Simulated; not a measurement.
# CoF2: how the axes shrink under pressure

CoF2, P4_2/mnm, a = 4.773 Å, c = 3.236 Å. The program: PBE+U, PAW, 420 eV, Γ-centred 6×6×8 mesh on 6 atoms, Gaussian smearing 0.02 eV; U_eff Co 3.32 eV; collinear spin, largest moment 2.6 μB. Cell and atoms are relaxed at each pressure, and no other structure is tried, so the rows at high pressure may lie past a change of phase. y = 100 ln(c/c0) with c0 = 3.2356 Å, so nearly a change in per cent. The pressures are the targets, met within 0.03 GPa.

```tsv
P (GPa)	y	100 ln(a/a0)
-3.0	?	?
0.0	0.00	0.00
3.0	-0.60	-1.16
8.0	-1.27	-2.88
15.0	-2.08	-4.86
30.0	-3.26	-8.23
60.0	-4.52	-13.16
```

Question: Fit y = c1 P + c2 P² to the other rows, give the linear compressibility along c, and predict the missing y.

Answer: Least squares on the rows shown. y = −0.1526 P + 0.001297 P². The linear compressibility along c is −c1/100 = 1.53 per TPa, against 3.46 along a from the same fit to the last column (its missing entry is 1.50): the crystal is softer along a at low pressure. The runs next to zero pressure give 1.77 and 4.42, so a parabola over the whole range misstates the start. With a term in P³ added, the coefficient of P becomes -0.1837, 20 % more, which shows how far this figure hangs on the form. At P = -3.0 the fit asked for gives 0.47. The run gave 0.47, the same to the digits shown. The parabola turns at P = 58.8, between the two outer rows, which can neither show nor exclude a turn there.

The state reached may not be the lowest one. The program reads another magnetic order as possibly lower. Moments started parallel, and an antiferromagnetic order may lie lower.

Cost: 7 runs of about 9.9 core-minutes in all, on Intel Xeon 6975P-C (Granite Rapids) (shared hosts).